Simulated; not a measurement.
Sb: stiffness from a series of strains

```
CELL_PARAMETERS angstrom
0.00000 2.30500 2.30500
2.30500 0.00000 2.30500
2.30500 2.30500 0.00000
ATOMIC_POSITIONS crystal
Sb 0.00000 0.00000 0.00000
```

The geometry is COD entry 9013009, unchecked; take it as a test cell.

No spin–orbit coupling, which matters for the heavy atoms here.

These are results of an electronic-structure code, DFT, PBE, all-electron LAPW, scalar-relativistic, not measurements.

Sampling and basis: a Γ-centred 12×12×12 k mesh, Fermi–Dirac smearing of 0.05 eV, basis error target 1 meV/atom, no spin polarisation.

The strain is applied along the Cartesian axes of the cell as listed (γ is the engineering shear, twice εxy = εyz = εzx). Fractional coordinates are held (clamped ions).

σ is the change of stress from the unstrained cell, whose pressure is 8.71 GPa (positive in compression); in σ tension is positive, so slopes are stress–strain coefficients at that pressure. In a metal the k mesh adds noise.

Only quantities that a quadratic follows smoothly over the whole series are listed; rougher ones are left out.

```csv
γ,σxy (GPa)
-0.0300,-0.40
-0.0200,-0.31
-0.0100,-0.20
0.0000,0.00
0.0200,0.19
0.0300,0.37
```

**Question.** Fit the series and read off the stiffness at zero strain.

**Answer.** Least-squares fits y = p0 + p1 x + p2 x² to the rows give σxy (GPa): p1 = 12.8, p2 = 24. So C44 (clamped ions) = 13 GPa.

**Question.** One run, at γ = 0.0100, is withheld. Predict its row.

**Answer.** The fits give 0.08; the run gave 0.08.

Time and hardware: 7 timed runs behind this took 5.8 to 7.5 s of wall time each (median 6.3 s), on one thread of Intel Xeon 6975P-C (Granite Rapids), where recorded. Some hosts were shared, so the times are rough. The program was a development build.
